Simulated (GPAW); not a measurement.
The system is MgB2.

```
Mg B
1.0
     3.08500    0.00000    0.00000
    -1.54250    2.67169    0.00000
     0.00000    0.00000    3.52300
Mg B
1 2
Cartesian
  0.0000 0.0000 0.0000
  1.5425 0.8906 1.7615
  0.0000 1.7811 1.7615
```

```yaml
Program: GPAW 26.7.0
Task: relaxation of cell and atoms
Functional: RPBE
Dispersion: D3(BJ)
Potentials_or_basis: the program's PAW data sets (release 1.2.1) made for this functional
Cutoff: 800 eV
Basis: pw
k_mesh: 10 × 10 × 8
Occupations: fermi-dirac, width 0.05 eV
Spin: no spin polarisation
```

At the start: pressure -20.0 GPa; volume 9.68 Å³/atom.

Task: Where does the relaxation end?

Result: Over 8 steps the energy falls by 84.2 meV/atom and the volume is 8.44 Å³/atom (-12.8 %); space group P6/mmm (No. 191, to 0.05 Å).

The path:
| step | energy change (eV) | largest force (eV/Å) | pressure (GPa) | volume (Å³) |
| --- | --- | --- | --- | --- |
| 1 | 0.0000 | 0.0000 | -20.03 | 29.04 |
| 2 | -0.0583 | 0.0000 | -17.91 | 28.54 |
| 3 | -0.2368 | 0.0000 | 2.44 | 25.17 |
| 4 | -0.2412 | 0.0000 | -0.17 | 25.50 |
| 5 | -0.2430 | 0.0000 | -0.60 | 25.54 |
| 6 | -0.2516 | 0.0000 | -1.62 | 25.54 |
| 7 | -0.2525 | 0.0000 | -0.72 | 25.41 |
| 8 | -0.2525 | 0.0000 | 0.03 | 25.31 |

Final structure:
```cif
data_structure
_symmetry_space_group_name_H-M 'P 1'
_symmetry_Int_Tables_number 1
_cell_length_a 2.9751
_cell_length_b 2.9751
_cell_length_c 3.3017
_cell_angle_alpha 90.000
_cell_angle_beta 90.000
_cell_angle_gamma 120.000
_cell_volume 25.31
loop_
_atom_site_label
_atom_site_type_symbol
_atom_site_fract_x
_atom_site_fract_y
_atom_site_fract_z
_atom_site_occupancy
Mg1 Mg 0.00000 0.00000 0.00000 1
B1 B 0.66667 0.33333 0.50000 1
B2 B 0.33333 0.66667 0.50000 1
```

Caveat: the real-space grid changes only in steps as the cell moves; the volume moved by -13 % from the deposited cell, more than functionals usually miss; pairwise dispersion overbinds metals, which lowers pressure and volume.

Cost: the RPBE+D3(BJ) cell relaxation behind this (3 atoms in its input) took 2.6 min on one thread of Intel Xeon at 2.7 GHz. The host was shared with other jobs, which can slow a run.
